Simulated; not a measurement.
AlOCl (Pmmn) from LDA to hybrids

All numbers come from a plane-wave code. (Simulation; spin polarisation is off.)

AlOCl (started from an entry of an open crystallographic database), relaxed with r2SCAN+rVV10. The symmetry is Pmmn (No. 59, orthorhombic); conventional cell a = 3.143 Å, b = 3.611 Å, c = 7.784 Å, 14.72 Å³ an atom. Al is surrounded by 4 O at 1.86–1.98 Å and 2 Cl at 2.29 Å; Cl is surrounded by 2 Al at 2.29 Å; O is surrounded by 4 Al at 1.86–1.98 Å.

```yaml
crystal:
  lattice:
    - [3.14256, 0.00000, 0.00000]
    - [0.00000, 3.61078, 0.00000]
    - [0.00000, 0.00000, 7.78406]
  atoms:
    - { symbol: Al, position: [0.00000, 0.50000, 0.10561] }
    - { symbol: Al, position: [0.50000, 0.00000, 0.89439] }
    - { symbol: Cl, position: [0.50000, 0.50000, 0.32043] }
    - { symbol: Cl, position: [0.00000, 0.00000, 0.67957] }
    - { symbol: O, position: [0.50000, 0.50000, 0.95041] }
    - { symbol: O, position: [0.00000, 0.00000, 0.04959] }
```

Relaxed lattice by functional, symmetry kept:
```json
{"functional": "PBE-D3(BJ)", "k mesh": "6×6×4", "a (Å)": "3.152", "b (Å)": "3.636", "c (Å)": "7.853", "volume (Å³/atom)": "15.00"}
{"functional": "r2SCAN+rVV10", "k mesh": "8×6×4", "a (Å)": "3.143", "b (Å)": "3.611", "c (Å)": "7.784", "volume (Å³/atom)": "14.72"}
{"functional": "PBE-D4", "k mesh": "8×6×4", "a (Å)": "3.150", "b (Å)": "3.635", "c (Å)": "7.878", "volume (Å³/atom)": "15.03"}
```

Band edges at fixed r2SCAN+rVV10 geometry:
```json
{"level": "LDA", "k mesh": "8×8×4", "gap (eV)": "5.56", "kind": "indirect", "edges": "Z–U (0.84) → Γ", "least direct gap (eV)": "5.83"}
{"level": "r2SCAN", "k mesh": "8×8×4", "gap (eV)": "6.70", "kind": "indirect", "edges": "Z–U (0.84) → Γ", "least direct gap (eV)": "6.96"}
{"level": "HSE06", "k mesh": "6×4×2", "gap (eV)": "7.41", "kind": "indirect", "edges": "Z–U (0.84) → Γ", "least direct gap (eV)": "7.61"}
{"level": "DDH-PBE0", "k mesh": "6×4×2", "gap (eV)": "8.87", "kind": "indirect", "edges": "Z–U (0.84) → Γ", "least direct gap (eV)": "9.03"}
{"level": "PBE0", "k mesh": "6×4×2", "gap (eV)": "8.16", "kind": "indirect", "edges": "Z–U (0.84) → Γ", "least direct gap (eV)": "8.35"}
{"level": "Hartree-Fock", "k mesh": "6×4×2", "gap (eV)": "15.37", "kind": "indirect", "edges": "T–Z (0.50) → Γ", "least direct gap (eV)": "15.46"}
```
Wave cutoffs: 420 eV, 500 eV (r2SCAN).
Points off the special ones are mesh points or PBE's searched band edges, reused at the other levels. PBE's own run along the path (5.86 eV) came before the search for the edges and missed one, so it isn't listed.

The HSE06 gap is indirect, 7.41 eV (Z–U (0.84 of the way from Z) to Γ), below the direct gap of 7.61 eV at Γ.

Among these functionals the gap stays indirect.

The meshes of the hybrids are coarse, so their gaps aren't converged to the digits shown.

Run times: 11 timed runs behind this (inputs of 6 atoms) needed 3.8 s to 2.2 min of wall time each (median 22 s), on 2 threads of AMD EPYC 7R13 (Zen 3), plus one NVIDIA H100 GPU for 4 of the runs. Of these: LDA single point, 3.8 s on 2 threads; PBE band structure, 4.5 s on 2 threads; PBE-D4 relaxation, 8.3 s on 2 threads; PBE-D3(BJ) relaxation, 21 s on 2 threads; PBE0 single point, 34 s on one NVIDIA H100 GPU, with 2 threads; r2SCAN+rVV10 relaxation, 38 s on 2 threads. Each time covers all that its run computed. The hosts were shared, so the times are rough. The program was a development build.
